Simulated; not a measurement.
Strain response of Ti3AlC

Method: DFT PBE, scalar-relativistic, plane waves, PAW. Settings: 420 eV cutoff, 8×8×8 k-mesh, Gaussian smearing of 0.10 eV, no spin polarisation.

Reference structure (relaxed):

```
Ti Al C
1.0
     4.17888    0.00000    0.00000
     0.00000    4.17888    0.00000
     0.00000    0.00000    4.17888
Ti Al C
3 1 1
Direct
  0.50000 0.50000 0.00000
  0.50000 0.00000 0.50000
  0.00000 0.50000 0.50000
  0.00000 0.00000 0.00000
  0.50000 0.50000 0.50000
```

Deformation: biaxial strain in the a-b plane, with the length and tilt of c and the atoms relaxed, all within the symmetry that the strain leaves. Energies are extrapolated to zero smearing.

```csv
strain (%),ΔE (meV/atom),a (Å),b (Å),c (Å)
-3.0,32.4,4.054,4.054,4.238
-2.0,14.0,4.095,4.095,4.217
-1.0,3.4,4.137,4.137,4.197
+0.0,0.0,4.179,4.179,4.179
+1.0,3.2,4.221,4.221,4.161
+2.0,12.6,4.262,4.262,4.144
+3.0,27.3,4.304,4.304,4.127
```

What stiffness (1/V) d²E/dε² at zero strain does a cubic fit over all points give?

A cubic fit gives (1/V) d²E/dε² = 729 GPa at zero strain (twice the biaxial modulus).

How does the free axis c answer a small strain?

Between the innermost points its strain is -0.43 times the applied one.

Wall times with 5 atoms in the input, where recorded: PBE single point, 4.1 s on one thread of Intel Xeon at 2.7 GHz; PBE cell relaxation (6 runs), 35 to 37 s each on one thread of Arm Neoverse V2. Each time covers all that its run computed. The hosts were shared, and the program was a development build.
